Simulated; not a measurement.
A plane-wave DFT run (scalar-relativistic PAW potentials unless the input names others): input and command.

```yaml
crystal:
  lattice:
    - [3.908013843, 0.0, 0.0]
    - [0.0, 2.8014494834, 2.7416225925]
    - [0.0, -2.8014494834, 2.7416225925]
  atoms:
    - { symbol: Ba, position: [0.0, 0.0080772002, 0.0080772002] }
    - { symbol: Ti, position: [0.5, 0.5197092998, 0.5197092998] }
    - { symbol: O, position: [0.0, 0.4916268155, 0.4916268155] }
    - { symbol: O, position: [0.5, 0.4938075461, 0.9829991384] }
    - { symbol: O, position: [0.5, 0.9829991384, 0.4938075461] }
basis:
  ecutwfc: 420
kpoints:
  mp_grid: { grid: [6, 6, 6] }
hamiltonian:
  xc: pbe
  hubbard: { sites: [{ species: Ti, l: d, u_eff: -5.0 }] }
scf:
  occupations: { method: gaussian, width: 0.05 }
  max_iter: 60
output:
  forces: true
  eigenvalues: true
  stress: true
```

```bash
dft run input.yaml --threads 2 --pin off --max-ram 5120MiB --backend cpu --events-out ev --progress --plain --runs-dir out
```

Abridged log:
```
Ba: projections on atomic orbitals take those of the free atom [Kr 4d10] 5s2 5p6 6s2, of charge +0.00 (hamiltonian.pseudopotentials.projection_atoms); the dataset's partial waves leave at most 9.7e-6 of an orbital's norm unspanned inside its sphere
Ti: projections on atomic orbitals take those of the free atom [Ne] 3s2 3p6 3d2 4s2, of charge +0.00 (hamiltonian.pseudopotentials.projection_atoms); the dataset's partial waves leave at most 4.1e-7 of an orbital's norm unspanned inside its sphere
O: projections on atomic orbitals take those of the free atom [He] 2s2 2p4, of charge +0.00 (hamiltonian.pseudopotentials.projection_atoms); the dataset's partial waves leave at most 1.9e-8 of an orbital's norm unspanned inside its sphere
Pseudopotentials: kind: paw
Pseudopotential: Ba, paw, valence charge 10, recommended cutoff 420 eV (normal)
Pseudopotential: Ti, paw, valence charge 12, recommended cutoff 420 eV (normal)
Pseudopotential: O, paw, valence charge 6, recommended cutoff 420 eV (normal)
Functional definition: PBE
Crystal: 5 atoms, lattice volume = 60.031 Å³
Basis set: ecut = 420 eV, 1201 PW (Γ), exchange–correlation on 54×54×54 points (8 copies of the dense FFT grid, shifted against one another)
Bands: 25, of which v1, the nominal top of the filled ones, is band 20 counted from 1 (19 counted from 0)
Symmetry: 4 space group operations
Space group: Amm2 (ITA 38), of the structure as read, at distance tolerance 3.9e-5 Å
k-points: 52 of 216 (time reversal used)
Initial density: superposition of atomic densities (chi_scale 0.1, normalization cell, long waves kept (reshape's long-wave potential 0.00 eV rms))
Initial wavefunctions: pseudopotential atomic-orbital guess
Functional: x = pbe(κ = 0.804, μ = 0.21951497), c = pbe(β = 0.06672455)
SCF iter   1: F=—  HF=-10164.324370 eV  |F-HF|=—  |Δ(HF+E_count)|=         —  Δρ=5.72e-2  dr2=1.62e0  ethr=3.10e-3  ⟨swp⟩=7.3  Hψ=6851  notcnv=0
SCF iter   2: F=—  HF=-10164.085157 eV  |F-HF|=—  |Δ(HF+E_count)|=   2.39e-1  Δρ=3.43e-2  dr2=8.30e-1  ethr=3.10e-3  ⟨swp⟩=2.1  Hψ=2420  notcnv=0  defer=52
SCF iter   3: F=—  HF=-10163.990889 eV  |F-HF|=—  |Δ(HF+E_count)|=   9.43e-2  Δρ=1.87e-2  dr2=1.91e-1  ethr=2.08e-3  ⟨swp⟩=2.6  Hψ=2158  notcnv=0  defer=52
SCF iter   4: F=—  HF=-10163.970539 eV  |F-HF|=—  |Δ(HF+E_count)|=   2.03e-2  Δρ=8.62e-3  dr2=4.08e-2  ethr=4.77e-4  ⟨swp⟩=2.4  Hψ=2109  notcnv=0  defer=52
SCF iter   5: F=—  HF=-10163.968995 eV  |F-HF|=—  |Δ(HF+E_count)|=   1.54e-3  Δρ=2.00e-3  dr2=2.46e-3  ethr=1.02e-4  ⟨swp⟩=2.1  Hψ=2342  notcnv=0  defer=52
SCF iter   6: F=—  HF=-10163.969416 eV  |F-HF|=—  |Δ(HF+E_count)|=   4.22e-4  Δρ=4.64e-4  dr2=1.07e-4  ethr=6.14e-6  ⟨swp⟩=2.0  Hψ=2183  notcnv=0  defer=52
SCF iter   7: F=—  HF=-10163.969462 eV  |F-HF|=—  |Δ(HF+E_count)|=   4.57e-5  Δρ=2.16e-4  dr2=2.20e-5  ethr=2.67e-7  ⟨swp⟩=2.0  Hψ=2137  notcnv=0  defer=52
SCF iter   8: F=—  HF=-10163.969468 eV  |F-HF|=—  |Δ(HF+E_count)|=   5.58e-6  Δρ=5.27e-5  dr2=1.47e-6  ethr=5.50e-8  ⟨swp⟩=2.1  Hψ=1831  notcnv=0  defer=52
SCF iter   9: F=-10163.969469 eV  HF=-10163.969469 eV  |F-HF|=3.26e-8  |Δ(HF+E_count)|=   1.35e-6  Δρ=9.66e-6  dr2=6.31e-8  ethr=2.50e-10  ⟨swp⟩=10.4  Hψ=7589  notcnv=0
SCF 1 converged in 9 iterations: F = -10163.969469 eV  dr2 = 6.31e-8
SCF converged after 9 iterations
Free energy (F): -10163.969469 eV
Harris-Foulkes:  -10163.969469 eV  (|F-HF|=3.26e-8)
Internal energy: -10163.969469 eV  (E = F + TS)
E sigma→0 (E₀):  -10163.969469 eV
Fermi energy:    12.058294 eV
--- Forces (eV/Å), atoms counted from 1 ---
  atom   1  Ba     0.00000000     0.00000000    -0.17486463
  atom   2  Ti     0.00000000     0.00000000    -0.27268640
  atom   3  O      0.00000000     0.00000000    -0.05408558
  atom   4  O      0.00000000    -0.35869413     0.25079300
  atom   5  O      0.00000000     0.35869413     0.25079300
--- Stress (GPa, compression-positive) ---
       14.582244       0.000000       0.000000
        0.000000      14.689579       0.000000
        0.000000       0.000000      20.462307
  P = ⅓ Tr σ = 16.5780 GPa (165.780 kbar)
Occupation matrices written to <dir>
```

Q: What is wrong with this input?

A: The fault is an enormous or negative U (hamiltonian.hubbard: {"sites": [{"species": "Ti", "l": "d", "u_eff": 4.0}]} → {"sites": [{"species": "Ti", "l": "d", "u_eff": -5.0}]}, the first being the value of the sound run). Setting it back cures it. The run converged all the same, with an energy at zero smearing 1.6 eV/atom below the reference's (the Hamiltonian itself differs), pressure 16.58 GPa, largest force 0.438 eV/Å, gap on the mesh 1.96 eV, so convergence alone doesn't show that an input is right. A reference run from the same start on usual settings converged with pressure 19.91 GPa, largest force 1.143 eV/Å, gap on the mesh 2.82 eV.

Time: 7.6 s on 2 threads of Arm Neoverse V2, with other jobs on the host, peak memory 0.45 GiB.